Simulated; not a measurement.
**YAl₃: what symmetry allows forces and stress to be**

```
Y Al
1.0
     4.27751   -0.00873   -0.02044
    -0.00873    4.40471    0.00873
    -0.02044    0.00873    4.27751
Y Al
1 3
Direct
  0.97249 0.08406 0.02751
  0.03452 0.46453 0.49634
  0.50366 0.46453 0.96548
  0.48933 0.98688 0.51067
```

The calculation used DFT PBE, scalar-relativistic, plane waves, PAW.

Settings: cutoff 420 eV, Γ-centred mesh 8×8×8 on the computed 4-atom cell, Gaussian smearing of 0.10 eV; no spin polarisation.

This distorted cell has space group Cm, with 2 operations.

Q: Without a calculation: in which directions can each atom feel a force?

A: A force must be left unchanged by every operation that keeps its atom in place, so it lies in the space that those operations leave fixed. Atoms that the group maps onto each other feel forces of one size.
| atom | site symmetry | operations at the site | equivalent to atom | allowed force (Cartesian) |
| --- | --- | --- | --- | --- |
| Y1 | m | 2 | 1 | in the plane normal to (0.71, 0.00, 0.71) |
| Al2 | 1 | 1 | 2 | any direction |
| Al3 | 1 | 1 | 2 | any direction |
| Al4 | m | 2 | 4 | in the plane normal to (0.71, 0.00, 0.71) |

That leaves 7 independent force components of 12, tied by 2 conditions that the forces sum to zero, so 5 remain. A relaxation in this cell that keeps the symmetry moves the atoms in these directions alone.

Q: And the stress tensor?

A: It must be invariant under the point group, which leaves 4 independent components: xx = zz. Further linear relations between components hold in this frame.

Q: Do the computed values obey this?

A: Yes. Forces (eV/Å):
```
Y1   1.183 -4.541 -1.183
Al2 -0.299  2.251  0.758
Al3 -0.758  2.251  0.299
Al4 -0.127  0.039  0.127
```

Stress (GPa, compression positive, xx yy zz yz xz xy): 4.30 2.67 4.30 1.90 1.50 -1.90. The program imposes the same operations on density, forces and stress, so this confirms the analysis and is no independent test of the calculation.

The PBE single point behind this (4 atoms in its input) took 9.7 s of wall time on one thread (processor not recorded). The program was a development build.
